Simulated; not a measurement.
Cost of a DFT run on NaCaAlSi2O7

```yaml
crystal:
  lattice:
    - [5.443157, -5.458705, 0.0]
    - [5.443157, 5.458705, 0.0]
    - [0.0, 0.0, 5.108159]
  atoms:
    - { symbol: Na, position: [0.341369, 0.341369, 0.485091] }
    - { symbol: Na, position: [0.658631, 0.658631, 0.485091] }
    - { symbol: Ca, position: [0.835547, 0.164453, 0.51266] }
    - { symbol: Ca, position: [0.164453, 0.835547, 0.51266] }
    - { symbol: Al, position: [0.5, 0.0, 0.999245] }
    - { symbol: Al, position: [0.0, 0.5, 0.999245] }
    - { symbol: Si, position: [0.141725, 0.141725, 0.045994] }
    - { symbol: Si, position: [0.642813, 0.357187, 0.954527] }
    - { symbol: Si, position: [0.858275, 0.858275, 0.045994] }
    - { symbol: Si, position: [0.357187, 0.642813, 0.954527] }
    - { symbol: O, position: [0.134784, 0.134784, 0.732523] }
    - { symbol: O, position: [0.653615, 0.346385, 0.26727] }
    - { symbol: O, position: [0.865216, 0.865216, 0.732523] }
    - { symbol: O, position: [0.346385, 0.653615, 0.26727] }
    - { symbol: O, position: [0.5, 0.5, 0.843055] }
    - { symbol: O, position: [0.0, 0.0, 0.182239] }
    - { symbol: O, position: [0.410701, 0.828286, 0.808941] }
    - { symbol: O, position: [0.91796, 0.675046, 0.18608] }
    - { symbol: O, position: [0.589299, 0.171714, 0.808941] }
    - { symbol: O, position: [0.08204, 0.324954, 0.18608] }
    - { symbol: O, position: [0.324954, 0.08204, 0.18608] }
    - { symbol: O, position: [0.828286, 0.410701, 0.808941] }
    - { symbol: O, position: [0.675046, 0.91796, 0.18608] }
    - { symbol: O, position: [0.171714, 0.589299, 0.808941] }
kpoints:
  mp_grid: { grid: [3, 3, 4] }
scf:
  occupations: { method: fermi_dirac, width: 0.02 }
hamiltonian:
  xc: r2scan
  pseudopotentials: { kind: paw }
output:
  forces: true
  stress: true
  populations: true
  efg:
    quadrupole_moments_barn: { Na: 0.104, Ca: -0.0408, Al: 0.1466, O: -0.02558 }
    contact_densities: true
```

```sh
dft run input.yaml --threads 1 --pin off --max-ram 2560MiB --backend cpu --events-out ev --progress --plain --runs-dir out
```

It runs on 1 thread of Arm Neoverse V2 (aarch64; 8 cores open to the job, memory cap 2.5 GiB, no GPU), a shared host with a load of 0.5 a core.

(1) Estimate the wall time and the peak memory.

Results:

(1) About 1.9 min of wall time (1.9 min of CPU time) and 1.1 GiB. The run holds 144 valence electrons in 96 bands, about 7695 plane waves a k-point and 12 irreducible k-points, and took 8 SCF iterations. Times on a shared host vary by tens of per cent.
